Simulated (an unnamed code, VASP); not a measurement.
**Cross-check of Al35PtN35 (V_N-Pt_Al) between VASP and the unnamed code**

One calculation is typed for both programs; each brings its own data sets. How far apart do they land? The cell is taken from a series of runs on this material, whose earlier steps may have relaxed, scaled, displaced or heated it; both programs get it as it stands.

Calculated with the unnamed code; plane waves, with VASP 6.6.1 beside it; r2SCAN.

### Step 1. The starting structure

The cell holds 71 atoms: 35 Al, 35 N and 1 Pt. Cell: a = 9.320 Å, b = 9.320 Å, c = 9.956 Å, α = 90.0°, β = 90.0°, γ = 120.0°. It derives from AlN (AlN (P6_3mc)). Nearest the centre at fractional (0.667, 0.500, 0.470): Pt71 at 0.89 Å, N66 at 2.36 Å, N63 at 2.50 Å, N67 at 2.51 Å, Al18 at 2.62 Å, Al14 at 2.63 Å, Al17 at 2.83 Å, N64 at 2.86 Å.

As a file:

```
Al N Pt
1.0
     9.31957    0.00000    0.00000
    -4.65978    8.07098    0.00000
     0.00000    0.00000    9.95648
Al N Pt
35 35 1
Cartesian
  1.5484 0.9081 2.4775
  -0.0025 1.7998 4.9917
  1.5254 0.8970 7.4894
  -0.0047 1.7969 0.0106
  0.0021 3.5861 2.4786
  -1.5462 4.4923 4.9973
  -0.0175 3.5707 7.4890
  -1.5479 4.4937 9.9544
  -1.5629 6.2769 2.4779
  -3.0991 7.1810 4.9984
  -1.5557 6.2804 7.4812
  -3.0995 7.1827 9.9544
  4.6717 0.8904 2.4692
  3.1355 1.5526 5.0887
  4.6845 0.8822 7.4949
  3.1093 1.7393 9.9237
  3.1075 3.5923 1.9930
  1.3623 4.6358 5.0861
  3.0961 3.5859 7.5028
  1.5038 4.5214 9.9238
  1.5490 6.2991 2.4686
  -0.0300 7.1615 4.9736
  1.5491 6.3140 7.4940
  -0.0107 7.1735 0.0107
  7.7664 0.9040 2.4743
  6.2231 1.7264 5.0131
  7.7734 0.9072 7.4848
  6.2172 1.7855 9.9446
  6.2545 3.5479 2.4423
  6.2533 3.5682 7.4624
  4.7152 4.5224 9.9267
  4.6414 6.3435 2.4363
  3.0462 7.2283 5.0136
  4.6583 6.3300 7.4650
  3.0956 7.1923 9.9442
  1.5688 0.9279 4.3874
  0.0067 1.8008 1.9081
  1.5442 0.9013 9.3671
  0.0026 1.7977 6.8745
  0.0291 3.5980 4.3863
  -1.5452 4.4814 1.8996
  -0.0069 3.5891 9.3664
  -1.5424 4.4860 6.8716
  -1.5823 6.2677 4.3841
  -3.1068 7.1883 1.8994
  -1.5595 6.2819 9.3698
  -3.1023 7.1855 6.8718
  4.6658 0.8848 4.3769
  3.1145 1.7821 1.8948
  4.6615 0.8899 9.3666
  3.1123 1.8076 6.9022
  1.5457 4.5010 1.8943
  3.1190 3.6020 9.4550
  1.5674 4.4856 6.9006
  1.5396 6.3003 4.3759
  -0.0087 7.1721 1.9060
  1.5417 6.2942 9.3657
  -0.0052 7.1733 6.8615
  7.7730 0.9102 4.3777
  6.2108 1.7820 1.8788
  7.7694 0.9080 9.3659
  6.2150 1.7851 6.8848
  6.2967 3.4729 4.3579
  4.6911 4.5068 1.9723
  6.2111 3.5941 9.3562
  4.6630 4.4890 6.8611
  4.5919 6.4217 4.3527
  3.0912 7.1852 1.8783
  4.6575 6.2862 9.3585
  3.0987 7.1850 6.8848
  4.6380 4.4874 4.8337
```

### Step 2. VASP: single point, r2SCAN

With cell and atoms fixed, the geometry can't cause a difference; cores, projectors, grids and the points listed under the comparison can.

Lines of VASP's logs that name or quote its potential files are left out.

File INCAR:

```
SYSTEM = Al35PtN35
PREC = Accurate
ENCUT = 580
EDIFF = 1E-06
NELM = 120
ISMEAR = -1
SIGMA = 0.01
LREAL = Auto
ALGO = Normal
METAGGA = R2SCAN
LASPH = .TRUE.
NBANDS = 200
LORBIT = 11
LWAVE = .FALSE.
LCHARG = .FALSE.
ISIF = 2
ISYM = 0
GGA_COMPAT = .FALSE.
LMIXTAU = .TRUE.
KPAR = 4
```

File POSCAR:

```
Al35PtN35
1.0
    9.3195655359      0.0000000860      0.0000000000
   -4.6597828424      8.0709804634      0.0000000000
    0.0000000000      0.0000000000      9.9564777190
Al N Pt
35 35 1
Direct
    0.2224005069      0.1125112982      0.2488332425
    0.1112275149      0.2230002085      0.5013501819
    0.2192396716      0.1111327400      0.7522105138
    0.1108182059      0.2226393356      0.0010643895
    0.2223885035      0.4443199385      0.2489456161
    0.1123896529      0.5566044407      0.5019154163
    0.2193278912      0.4424115986      0.7521688393
    0.1122991916      0.5567709382      0.9997864845
    0.2211549938      0.7777160483      0.2488688247
    0.1123255367      0.8897326226      0.5020268528
    0.2221492600      0.7781511444      0.7513869338
    0.1123877455      0.8899425561      0.9997875336
    0.5564359942      0.1103239080      0.2479976605
    0.4326251215      0.1923695380      0.5110944760
    0.5573066156      0.1093000727      0.7527687662
    0.4413816069      0.2154968978      0.9967123683
    0.5559867021      0.4450900350      0.2001726730
    0.4333674822      0.5743769679      0.5108330052
    0.5543632470      0.4442898589      0.7535552722
    0.4414618380      0.5602080465      0.9967218299
    0.5564404251      0.7804655082      0.2479350412
    0.4404332056      0.8873146101      0.4995293903
    0.5573763950      0.7823088744      0.7526772380
    0.4432535931      0.8887954783      0.0010726554
    0.8893463585      0.1120012605      0.2485100795
    0.7747008399      0.2139063616      0.5035006604
    0.8902962833      0.1124024897      0.7517472497
    0.7777220959      0.2212232425      0.9988081385
    0.8909087292      0.4395879328      0.2452966594
    0.8920349967      0.4420982833      0.7494990921
    0.7861138685      0.5603262612      0.9970111635
    0.8910092288      0.7859658513      0.2446949545
    0.7746597096      0.8955905316      0.5035501644
    0.8919866358      0.7842864331      0.7497648487
    0.7777277001      0.8911253962      0.9987704919
    0.2258226207      0.1149697444      0.4406551886
    0.1122777364      0.2231151265      0.1916438283
    0.2215356985      0.1116738524      0.9408012838
    0.1116495890      0.2227355980      0.6904539426
    0.2260157050      0.4457947886      0.4405498474
    0.1118161329      0.5552460421      0.1907915195
    0.2215990623      0.4446890238      0.9407385856
    0.1124081829      0.5558222960      0.6901620011
    0.2184986491      0.7765690404      0.4403279840
    0.1119533076      0.8906407160      0.1907719918
    0.2218295507      0.7783283771      0.9410714968
    0.1122613489      0.8902909621      0.6901803069
    0.5554584942      0.1096225433      0.4396075791
    0.4445982957      0.2208073415      0.1903078053
    0.5553140013      0.1102626387      0.9407537087
    0.4459377053      0.2239666788      0.6932414647
    0.4446949876      0.5576808312      0.1902547887
    0.5578197475      0.4462907550      0.9496316474
    0.4460693996      0.5557728458      0.6930731533
    0.5555101497      0.7806090630      0.4395042507
    0.4433767233      0.8886262610      0.1914301258
    0.5553547593      0.7798522245      0.9406688942
    0.4438294485      0.8887764762      0.6891494474
    0.8904373019      0.1127718291      0.4396850391
    0.7768261086      0.2207900164      0.1886971141
    0.8899184864      0.1124980117      0.9406790998
    0.7774598793      0.2211756021      0.6914889143
    0.8907942191      0.4302961556      0.4376967398
    0.7825560262      0.5583959823      0.1980875844
    0.8891102259      0.4453126803      0.9397132201
    0.7784404631      0.5561955284      0.6891083318
    0.8905353393      0.7956475476      0.4371740213
    0.7768120867      0.8902472854      0.1886473020
    0.8891903350      0.7788600820      0.9399397885
    0.7776044980      0.8902259211      0.6914936355
    0.7756533116      0.5559885093      0.4854866991
```

File KPOINTS:

```
Points of the shifted mesh
8
Reciprocal
 0.2500000000  0.2500000000  0.2500000000 1
 0.2500000000  0.2500000000  0.7500000000 1
 0.2500000000  0.7500000000  0.2500000000 1
 0.2500000000  0.7500000000  0.7500000000 1
 0.7500000000  0.2500000000  0.2500000000 1
 0.7500000000  0.2500000000  0.7500000000 1
 0.7500000000  0.7500000000  0.2500000000 1
 0.7500000000  0.7500000000  0.7500000000 1
```

Potentials, in the order of the species: Al, N and Pt (PBE family, release 64).

Launch:

```sh
mpirun -np 8 vasp_std
```

Numbers of over 12 decimals in the logs are rounded to 6 here.

The program printed:

```text
[banner, memory and clock lines left out]
running    8 mpi-ranks, on    1 nodes
[...]
|                                                                             |
|           W    W    AA    RRRRR   N    N  II  N    N   GGGG   !!!           |
|           W    W   A  A   R    R  NN   N  II  NN   N  G    G  !!!           |
|           W    W  A    A  R    R  N N  N  II  N N  N  G       !!!           |
|           W WW W  AAAAAA  RRRRR   N  N N  II  N  N N  G  GGG   !            |
|           WW  WW  A    A  R   R   N   NN  II  N   NN  G    G                |
|           W    W  A    A  R    R  N    N  II  N    N   GGGG   !!!           |
|                                                                             |
|     For optimal performance we recommend to set                             |
|       NCORE = 2 up to number-of-cores-per-socket                            |
|     NCORE specifies how many cores store one orbital (NPAR=cpu/NCORE).      |
|     This setting can greatly improve the performance of VASP for DFT.       |
[...]
|               ----> ADVICE to this user running VASP <----                  |
|                                                                             |
|     You enforced a specific xc type in the INCAR file but a different       |
|     [... a line on the potential file left out ...]
|     I HOPE YOU KNOW WHAT YOU ARE DOING!                                     |
|                                                                             |

 LDA part: xc-table for (None), standard interpolation
 POSCAR, INCAR and KPOINTS ok, starting setup
[...]
entering main loop
       N       E                     dE             d eps       ncg     rms          rms(c)
DAV:   1     0.115359774597E+04    0.11536E+04   -0.14934E+05  3200   0.149E+03
DAV:   2    -0.717166213046E+03   -0.18708E+04   -0.17791E+04  3960   0.300E+02
DAV:   3    -0.869681185565E+03   -0.15251E+03   -0.15106E+03  3896   0.915E+01
DAV:   4    -0.872267879911E+03   -0.25867E+01   -0.25751E+01  3880   0.123E+01
[...]
DAV:  21    -0.714485766362E+03   -0.33697E-06   -0.39325E-05  3264   0.847E-03    0.143E-02
DAV:  22    -0.714485768571E+03   -0.22098E-05   -0.73995E-06  2320   0.540E-03    0.201E-03
DAV:  23    -0.714485769065E+03   -0.49356E-06   -0.47595E-07  1888   0.190E-03
   1 F= -.71448577E+03 E0= -.71448405E+03  d E =-.343457E-02
```

From OUTCAR (step 2):

```text
 POSITION                                       TOTAL-FORCE (eV/Angst)
 -----------------------------------------------------------------------------------
      1.54840      0.90808      2.47750         0.232470     -0.016706      0.760820
     -0.00254      1.79983      4.99168         0.161500      0.081549     -0.529424
      1.52536      0.89695      7.48937         0.572643      0.066093     -0.464002
     -0.00467      1.79692      0.01060         0.031732      0.047281      0.114583
      0.00213      3.58610      2.47862         0.138694      0.170131      0.727620
     -1.54623      4.49234      4.99731        -1.488762     -0.993991     -0.888230
     -0.01750      3.57070      7.48895         0.383393      0.420546     -0.466019
     -1.54785      4.49369      9.95435        -0.193003     -0.119319      0.187351
     -1.56292      6.27693      2.47786        -0.202203     -0.141474      0.448292
     -3.09914      7.18101      4.99842        -1.675619     -0.731140     -0.921209
     -1.55568      6.28044      7.48117        -0.168005     -0.123048     -0.400088
     -3.09953      7.18271      9.95436        -0.219975     -0.054189      0.192636
      4.67166      0.89042      2.46918        -0.108581      0.344497      0.719066
      3.13548      1.55261      5.08870         0.230418      3.468167     -0.936400
[...]
-----------------------------------------------------------------------------------
    total drift:                               -0.008284      0.022459     -0.052377

  FREE ENERGIE OF THE ION-ELECTRON SYSTEM (eV)
  ---------------------------------------------------
  free  energy   TOTEN  =      -714.4857690649 eV

  energy  without entropy=     -714.4823344926  energy(sigma->0) =     -714.48405178
```

The run ends at a pressure of 2.51 GPa, with forces up to 3.8 eV/Å.

### Step 3. The unnamed code: single point, r2SCAN

The unnamed code runs on its PAW soft_1 files.

The same cell, functional, mesh and smearing now go to the unnamed code.

File input.yaml:

```yaml
crystal:
  checkpoint: "../qp3_M1.relax.run"
  host: checkpoint
basis:
  ecutwfc: 500
  xc_grid: 2
hamiltonian:
  xc: r2scan
  pseudopotentials: { kind: paw, paw: { folder: soft_1 } }
kpoints:
  mp_grid: { grid: [2, 2, 2], shift: [0.5, 0.5, 0.5] }
scf:
  occupations: { method: fermi_dirac, width: 0.01 }
  max_iter: 60
output:
  forces: true
  eigenvalues: true
  charged_corrections: { defect_position: [0.666667, 0.5, 0.47] }
checkpoint:
  read: "../qp3_M1.relax.run"
  write: "../qp3_M1.point_neutral.run"
  compress: false
  write_wavefunctions: false
  write_every: 100000
```

Launch:

```sh
dft run input.yaml --threads 4 --pin off --max-ram 15073MiB --backend cpu --events-out ev --progress --plain --runs-dir out
```

The program printed:

```text
Warning: checkpoint.read: spin treatment differs: saved collinear, current unpolarized; the saved charge density seeds this run and the saved magnetisation is not carried: this deck is unpolarised; the saved density holds an absolute magnetisation of 1.2e0 μB; saved orbitals and DFT+U occupations are not carried; the saved kinetic-energy density and PAW projector densities are carried summed over spin
checkpoint.read: the saved state was converged at a total charge of 3 e, and this run's is 0 e: a saved density that it takes is scaled to its electron count
crystal.checkpoint: the structure is that of <dir>, a `relax` run, at its step 9: its result, under r2scan at a charge of 3 e; 71 atoms read, 0 with a starting moment; this deck's charge is 0 e; crystal.structure_sha256 for this input is
Engine: dft, aarch64-unknown-linux-gnu
Pseudopotentials: kind: paw
Pseudopotential: Al, paw, valence charge 3, recommended cutoff 500 eV (meta_gga), soft_1/Al.paw
Pseudopotential: N, paw, valence charge 5, recommended cutoff 500 eV (meta_gga), soft_1/N.paw
Pseudopotential: Pt, paw, valence charge 18, recommended cutoff 500 eV (meta_gga), soft_1/Pt.paw
Functional definition: r2SCAN
  parameter k0 = 0.174
  parameter k1 = 0.065
  parameter a1 = 4.9479
  exchange = r2scan_x(k0 = k0, k1 = k1, a1 = a1)
  correlation = r2scan_c
Crystal: 71 atoms, lattice volume = 748.907 Å³
Basis set: ecut = 500 eV, 18913 PW (Γ), exchange–correlation on 144×144×150 points (8 copies of the dense FFT grid, shifted against one another)
Bands: 220, of which v1, the nominal top of the filled ones, is band 149 counted from 1 (148 counted from 0)
Symmetry: 1 space group operations
Space group: P1 (ITA 1), of the structure as read, at distance tolerance 9.1e-5 Å
k-points: 4 of 8 (time reversal used)
Non-local potential: Al, projectors of the file, l = 0: 2, l = 1: 2, l = 2: 1
Non-local potential: N, projectors of the file, l = 0: 2, l = 1: 2, l = 2: 1
Non-local potential: Pt, projectors of the file, l = 0: 3, l = 1: 2, l = 2: 2, l = 3: 1
PAW form: soft (Blöchl's): semilocal exchange-correlation on the pseudo side does not see the compensation charge
PAW frozen core: Al, regenerated for the run's functional (the file was generated under x = pbe(κ = 0.804, μ = 0.219515), c = pbe(β = 0.066725))
PAW frozen core: N, regenerated for the run's functional (the file was generated under x = pbe(κ = 0.804, μ = 0.219515), c = pbe(β = 0.066725))
PAW frozen core: Pt, regenerated for the run's functional (the file was generated under x = pbe(κ = 0.804, μ = 0.219515), c = pbe(β = 0.066725))
PAW one-centre angular grid: Al, 302 points (default); XC on 160 Gauss nodes
PAW one-centre angular grid: N, 302 points (default); XC on 160 Gauss nodes
PAW one-centre angular grid: Pt, 590 points (default); XC on 160 Gauss nodes
Initial density: read from a saved state, or passed on in memory by an earlier SCF of this step, an earlier step, the calling program or the single point that the run made first
Initial wavefunctions: pseudopotential atomic-orbital guess
Functional: x = r2scan, c = r2scan; τ floored in thin density (d = 2e-4 eV/Å³)
iter 1 solved again at ethr=2.67e-3 eV; its pass at ethr=3.10e-3 eV (dr2=7.97e0 eV) is discarded
SCF iter   1: F=—  HF=-45027.421935 eV  |F-HF|=—  |Δ(HF+E_count)|=         —  Δρ=1.94e-2  dr2=7.99e0  dr2_τ=9.93e-2  ethr=2.67e-3  ⟨swp⟩=3.8  Hψ=5005  notcnv=0
preconditioner: auto → Resta (q_TF=auto, 2.340 Å⁻¹)  ε∞=3.8  [insulator: Δε(μ)=0.322 eV  Ē_g=13.762 eV  σ=0.010 eV  W_gap=1.00  n_scr=162 (ndim 8)  ℏωp=23.1 eV  f_vac=0.000  D(μ)=0.00/eV (n_scr^D=0)  ε∞_Penn≈3.8]
SCF iter   2: F=—  HF=-45025.607997 eV  |F-HF|=—  |Δ(HF+E_count)|=    1.81e0  Δρ=8.66e-3  dr2=1.59e0  dr2_τ=6.33e-2  ethr=2.67e-3  ⟨swp⟩=3.2  Hψ=1936  notcnv=0  defer=30
SCF iter   3: F=—  HF=-45025.348178 eV  |F-HF|=—  |Δ(HF+E_count)|=   2.60e-1  Δρ=5.53e-3  dr2=3.04e-1  dr2_τ=2.14e-2  ethr=5.32e-4  ⟨swp⟩=2.0  Hψ=1056  notcnv=0  defer=260
SCF iter   4: F=—  HF=-45025.407744 eV  |F-HF|=—  |Δ(HF+E_count)|=   5.96e-2  Δρ=8.89e-3  dr2=9.53e-1  dr2_τ=6.96e-2  ethr=1.02e-4  ⟨swp⟩=3.0  Hψ=1247  notcnv=0  defer=72  recentre
automatic band count: iteration 4 solves 173 bands in place of 220: the levels show a gap, and the empty bands left out lie too high to hold charge; the band table lists the bands solved (type scf.n_extra_bands for more)
SCF iter   5: F=—  HF=-45025.317523 eV  |F-HF|=—  |Δ(HF+E_count)|=   9.02e-2  Δρ=1.86e-3  dr2=3.86e-2  dr2_τ=5.47e-3  ethr=1.02e-4  ⟨swp⟩=2.5  Hψ=1413  notcnv=0  defer=72
SCF iter   6: F=—  HF=-45025.317712 eV  |F-HF|=—  |Δ(HF+E_count)|=   1.89e-4  Δρ=9.81e-4  dr2=1.02e-2  dr2_τ=7.27e-4  ethr=1.29e-5  ⟨swp⟩=2.0  Hψ=1096  notcnv=0  defer=72
[...]
atom  28  N     -0.06657950    -0.53298490    -1.02139731
  atom  29  Al    -0.34641835     0.43177961    -0.48748142
  atom  30  Al    -0.02579656     0.25148589     0.16726513
  atom  31  N      0.18295042    -0.20698390     0.10047343
  atom  32  N     -0.25576602    -1.15767423     1.41232280
  atom  33  Al     0.36961918     0.18570341     2.24482813
  atom  34  Al     3.12850873    -1.48736382    -0.96010290
  atom  35  N     -0.56778060     0.27640637    -1.00515081
  atom  36  Al     1.05672012     0.56763518    -1.56343480
  atom  37  Al     0.17100683    -0.09659419     0.16241629
  atom  38  N     -0.32159539    -0.22046617     0.32465781
  atom  39  N     -1.18178090     0.41761279     1.43577976
  atom  40  Al     0.28705101    -0.31571416     0.73346521
  atom  41  Al     0.29439672     0.18245725    -0.59067122
  atom  42  N     -1.06166821     0.94592150    -0.08891183
  atom  43  N     -0.07520264     0.00833274    -0.44252430
  atom  44  Al     0.22497155    -0.56816445    -0.48623262
  atom  45  Al     0.01560567     0.03530894     0.12189176
  atom  46  N     -0.05399822     0.18883590     0.10391621
  atom  47  N     -0.06588992     0.01516616     0.40994588
  atom  48  Al    -0.04462198    -0.07577405     0.71021228
  atom  49  Al    -0.33919621     1.80119500    -0.88099273
  atom  50  N     -0.09233869    -0.07447509     0.06178239
  atom  51  N      0.03127003    -0.33960396    -0.67876892
[...]
atom  64  Al     0.03968132    -0.51369919     2.02345910
  atom  65  Al     1.38368700    -1.18247500    -0.91996530
  atom  66  N      0.30588473     3.59474775    -0.84773551
  atom  67  N     -0.32757717     0.26722710    -0.71068059
  atom  68  Al    -0.07224345    -1.47299807    -0.99559126
  atom  69  Al     0.12116421    -0.14873243     0.15997055
  atom  70  N      0.06264290     0.47737490     0.24190302
  atom  71  N     -0.31518416     0.53770223     0.68821498
  max |Σ_I F_I| component: 9.83e-3 eV/Å
--- Band table (eV) ---
  k-point 0: bands = [... 145 lower, 8.7479, 8.9498, 10.3046, 10.7568, 10.8347, 12.7485, 12.8441, 12.9161, ... 20 higher]
  k-point 1: bands = [... 145 lower, 8.7445, 8.9499, 10.3031, 10.7506, 10.8423, 12.7672, 12.8116, 12.9098, ... 20 higher]
  k-point 2: bands = [... 145 lower, 8.7670, 8.9577, 10.2947, 10.5353, 10.8208, 12.4516, 12.7605, 12.9376, ... 20 higher]
  k-point 3: bands = [... 145 lower, 8.7628, 8.9579, 10.2926, 10.5318, 10.8245, 12.4506, 12.7672, 12.8935, ... 20 higher]
```

The job ended after 65 s (4 threads of Arm Neoverse V2, shared host; peak memory 4 GiB).

### Step 4. Comparison

Known differences besides the potentials themselves: VASP keeps PBE cores, the unnamed code makes them for the functional; the data sets hold 298 valence electrons in the unnamed code (on its PAW soft_1 files) and 290 in VASP; the cutoff is 500 eV in the unnamed code and 580 eV in VASP (PREC = Accurate, projectors in real space). Total energies have different zeros and are not compared.

Compared:

```csv
quantity,unnamed code,VASP,difference
gap on the k mesh (eV),0.064,0.062,+0.002
```

Forces on 7 of the 71 atoms, those with the largest forces and the largest differences (eV/Å; atoms numbered as in POSCAR):

```csv
atom,"unnamed code x, y, z","VASP x, y, z"
Al14,"0.229, 3.473, -0.942","0.230, 3.468, -0.936"
Al17,"0.370, 0.186, 2.245","0.381, 0.197, 2.237"
Al18,"3.129, -1.487, -0.960","3.128, -1.482, -0.952"
N63,"3.170, -1.530, -0.657","3.209, -1.564, -0.676"
N66,"0.019, -0.087, 2.843","0.023, -0.085, 2.992"
N67,"0.306, 3.595, -0.848","0.295, 3.641, -0.865"
Pt71,"-3.133, -1.820, 0.008","-3.171, -1.840, -0.092"
```

The forces differ by 15 meV/Å r.m.s., which is 1.8 % of the r.m.s. force of 0.837 eV/Å (both taken over all components). A gap on the mesh is an upper bound, since the band edges may lie between its points; neither run holds spin-orbit coupling, which can move the band edges of a compound of Pt.

### Step 5. Outcome

```json
{
 "r.m.s. force difference (single point, r2SCAN)": "1.8 % of the r.m.s. force"
}
```

What this shows: The r.m.s. force difference is 1.8 % of the r.m.s. force (single point, r2SCAN), within the 3 % picked in this series as the mark of a large difference. The data sets hold unlike numbers of valence electrons (298 in the unnamed code and 290 in VASP), so part of the differences may come from the potentials. Such differences can come from data sets, numerical settings and the points named under the comparisons, not from the functional's error against experiment.

[Lines on the potential files, build, host, timing and source positions are cut from VASP's logs without a mark.]

[Logs are printed without paths, hosts, clocks, repeated set-up lines and the standing remarks that a program may print on its own settings, such as how far it seeks lower states.]

[Hosts, paths, dates, database ids (printed as entryN), source tags and the programs' standing remarks are cut or masked in the printed files.]

[VASP runs that did not converge can be left out without a line of their own.]
